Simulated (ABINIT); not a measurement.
WC:

```
CELL_PARAMETERS angstrom
0.00000 2.19268 2.19268
2.19268 0.00000 2.19268
2.19268 2.19268 0.00000
ATOMIC_POSITIONS crystal
W 0.00000 0.00000 0.00000
C 0.50000 0.50000 0.50000
```

Measurements of this composition are mostly on another form, of space group No. 187.

Base run:

| Quantity | Value |
| --- | --- |
| Program | ABINIT 10.8.3 (patched build) |
| Functional | SCAN |
| Potentials or basis | JTH PAW PBE v2.0 |
| Cutoff | 626 eV |
| k mesh | 10 × 10 × 10 |
| Occupations | fermi-dirac, width 0.05 eV |
| Spin | no spin polarisation |

Its results: band gap on the k mesh none (metal or under the smearing width); pressure -8.1 GPa.

Question: After a change of settings the same cell gave: band gap on the k mesh none (metal or under the smearing width); pressure -0.6 GPa. Which change was it?
A. functional from SCAN to WC
B. functional from SCAN to PW91
C. functional from SCAN to LDA
D. functional from SCAN to r2SCAN

Answer: B.

Caveats: the PAW data sets were made with another functional, which shifts forces and pressure a little.

Run times: 11 timed runs behind this (inputs of 2 atoms) needed 24 to 90 s of wall time each (median 30 s), on one thread of Arm Neoverse V1. For example: LDA single point, 24 s; PBE single point, 28 s; PW91 single point, 40 s; r2SCAN single point, 90 s. This isn't a like-for-like benchmark. The hosts were shared, so the times are rough.
